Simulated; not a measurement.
**GdTe (Fm-3m): comparison of magnetic orders**

Which magnetic order of GdTe (Fm-3m) lies lowest among those tried? Aim: a comparison of magnetic orders, for GdTe (Fm-3m), run from a script.

All numbers are computed with the Python package of the program. Level of theory: DFT PBEsol, plane waves, PAW.

**1. The structure**

Symmetry: Fm-3m, No. 225, cubic system. The conventional cell has a = 6.226 Å, b = 6.226 Å, c = 6.226 Å, α = 90.00°, β = 90.00°, γ = 90.00°. Gd (site symmetry m-3m) has 6 Te at 3.11 Å as nearest neighbours. Te (site symmetry m-3m) is surrounded by 6 Gd at 3.11 Å.

No structure file is read: the coordinates are typed or built in the script.

**2. The script**

run_orders.py

```python
'''Ferro, antiferro and non-magnetic states of GdTe.'''

import dft as az
import numpy as np
import pandas as pd


def count_gap(report):
    # lowest empty less highest filled band, counting bands; zero where they overlap
    return max(report.get('gap_by_band_count_ev') or 0.0, 0.0)

CELL = [
    [0.0, 6.225857, 6.225857],
    [3.112929, 0.0, 3.112929],
    [3.112929, 3.112929, 0.0],
]
ATOMS = [
    ('Gd', [0.0, 0.0, 0.0]),
    ('Te', [0.25, 0.5, 0.5]),
    ('Gd', [0.5, 0.0, 0.0]),
    ('Te', [0.75, 0.5, 0.5]),
]


def build(moments):
    crystal = az.Crystal(lattice=az.Lattice.of(CELL))
    for (symbol, position), moment in zip(ATOMS, moments):
        crystal = crystal.atom(symbol, position, moment=moment or None)
    return crystal


def main() -> None:
    # starting moments in muB, one an atom
    orders = {
        'FM': [5.6, 0, 5.6, 0],
        'AFM': [5.6, 0, -5.6, 0],
    }

    rows = []
    for label, moments in orders.items():
        calc = (
            build(moments).calculation()
            .scf(tolerance=1e-10)
            .occupations('fermi_dirac', width=150 * az.meV)
            .kpoints(8, 8, 8, center='gamma')
            .functional('PBEsol')
            .basis(450)
            .spin('collinear')
            .band_table()
        )
        data = calc.run(threads=1).report
        rows.append((label, data['free_energy_ev'], data['magnetization_mub'], data['absolute_magnetization_mub'], max(abs(m) for m in data['site_moments_mub']), count_gap(data)))
        print(label, 'site moments:', [round(m, 2) for m in data['site_moments_mub']])

    lowest = min(row[1] for row in rows)
    rows = [(row[0], 1000 * (row[1] - lowest) / 2, *row[2:]) for row in sorted(rows, key=lambda row: row[1])]
    print(pd.DataFrame(rows, columns=['order', 'meV/magnetic atom', 'net muB', 'absolute muB', 'largest site muB', 'gap by band count eV']).round(4).to_string(index=False))
    print('lowest of these starts:', rows[0][0])


if __name__ == '__main__':
    main()
```

**3. Running it**

Command:

```console
$ python run_orders.py
```

Standard output:

```text
DeckWarning: where an SCF of this run starts from atoms to list the orders of its open shells, Gd (sites 0, 2, from 0) starts with 6.64 μB on its 4f shell, in the place of the 5.60 μB that the deck gives it: an open f shell starts with all that it can hold by Hund's first rule. To start from spheres of the given moment, type scf.initial_density.shell_occupations: []
FM site moments: [6.75, -0.04, 6.75, -0.04]
DeckWarning: where an SCF of this run starts from atoms to list the orders of its open shells, Gd (site 0, from 0) starts with 6.64 μB on its 4f shell, in the place of the 5.60 μB that the deck gives it: an open f shell starts with all that it can hold by Hund's first rule. To start from spheres of the given moment, type scf.initial_density.shell_occupations: []
DeckWarning: where an SCF of this run starts from atoms to list the orders of its open shells, Gd (site 2, from 0) starts with -6.64 μB on its 4f shell, in the place of the -5.60 μB that the deck gives it: an open f shell starts with all that it can hold by Hund's first rule. To start from spheres of the given moment, type scf.initial_density.shell_occupations: []
AFM site moments: [6.81, 0.0, -6.81, -0.0]
order  meV/magnetic atom  net muB  absolute muB  largest site muB  gap by band count eV
  AFM              0.000   0.0000       14.0156            6.8065                   0.0
   FM             23.815  13.6042       13.7574            6.7493                   0.0
lowest of these starts: AFM
```

(Warnings from the package without file and line.)

Wall time 2.2 min (1 thread of Arm Neoverse V2, shared host); peak memory 0.95 GiB.

**4. What the script built**

Run 2 starts from these 4 atoms:

```xyz
4
Lattice="0.000 6.226 6.226 3.113 0.000 3.113 3.113 3.113 0.000" Properties=species:S:1:pos:R:3 pbc="T T T"
Gd    0.000    0.000    0.000
Te    3.113    3.113    3.113
Gd    0.000    3.113    3.113
Te    3.113    6.226    6.226
```

**5. The runs side by side**

The 2 runs, in the order started:

```csv
run,order,energy from run 2 (meV/atom),moment (μB/cell),SCF cycles,CPU time (s)
1,FM,11.91,13.60,14,83
2,AFM,0.00,0.00,14,47
```

Energies are free energies F = E - TS of the smeared occupations. 

**6. Outcome**

| quantity | value |
| --- | --- |
| runs compared | 2 |
| lowest | run 2 (AFM) |
| next above it by | 11.9 meV/atom |

In order of energy: antiferro- or ferrimagnetic (+0.0 meV an atom, largest site moment 6.81 μB) and ferromagnetic (+11.9 meV an atom, largest site moment 6.75 μB). These are the states reached from the starts typed. Notes:
- Open f shells: without a Hubbard U, without spin-orbit coupling; the state reached hangs on the start and needn't be the lowest.
- Without U the f states sit at the Fermi level and can close a real gap.
- The smearing is wide enough that free energy and stress hold a thermal part of the electrons.
- The structure comes from a database of computed cells and needn't be a stable or known phase.
- Each row is the state reached from that start at the given structure, not necessarily the lowest of its order; other orders weren't tried.
